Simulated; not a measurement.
## SiS₂: enthalpy against pressure

SiS₂, I-42d, a = 5.554 Å, c = 8.697 Å. The structure is a COD entry; whether it is the stable form wasn't checked. The program: r2SCAN, PAW, 500 eV, Γ-centred 6×6×6 mesh on 6 atoms, Gaussian smearing 0.02 eV; no spin polarisation. Cell and atoms are relaxed at each pressure, and no other structure is tried, so the rows at high pressure may lie past a change of phase. y is the enthalpy over the state at zero pressure; there V0 = 22.355 Å³/atom. The pressures are the targets, met within 0.05 GPa.

```tsv
P (GPa)	y (eV/atom)
-2.0	-0.2904
0.0	0.0000
2.0	0.2702
5.0	?
10.0	1.2325
20.0	2.2950
40.0	4.1854
```

Question: Fit y = c1 P + c2 P² + c3 P³ to the other rows, say what c1 and c2 mean, and predict the missing value.

Answer: Least squares on the rows shown. y = 0.13658 P − 0.0014007 P² + 1.5059×10⁻⁵ P³. Since dH/dP = V, c1 is V0: 0.13658 eV/GPa × 160.2 = 21.880 Å³ against 22.355; c2 = −V0/(2B0) gives B0 = 49 GPa, where a Birch–Murnaghan fit to the volumes of the same runs (not shown) gives 27 GPa: a cubic over this range folds the higher terms into c2. Above P = −c2/(3 c3) = 31 GPa the cubic's slope, the volume, would rise with pressure, so the form fails there. At P = 5.0 the fit asked for gives 0.6498 eV/atom. The run gave 0.6491 eV/atom, so the fit is 0.0007 eV/atom too high, within the rms miss on the fitted rows (0.0066 eV/atom).

The mesh isn't the same in all rows (6×6×6, 8×8×8).

Run times: 13 of the runs behind this (inputs of 6 atoms) took 42 s to 3.1 min of wall time each (median 63 s), on 1 to 2 threads of Arm Neoverse V1 or Arm Neoverse V2. Among them: r2SCAN cell relaxation, 63 s on 2 threads. Launch command of the longest: `dft run input.yaml --threads 1 --pin off --max-ram 2560MiB --backend cpu --events-out ev --progress --plain --runs-dir out`. The hosts were shared with other jobs. The program was a development build.
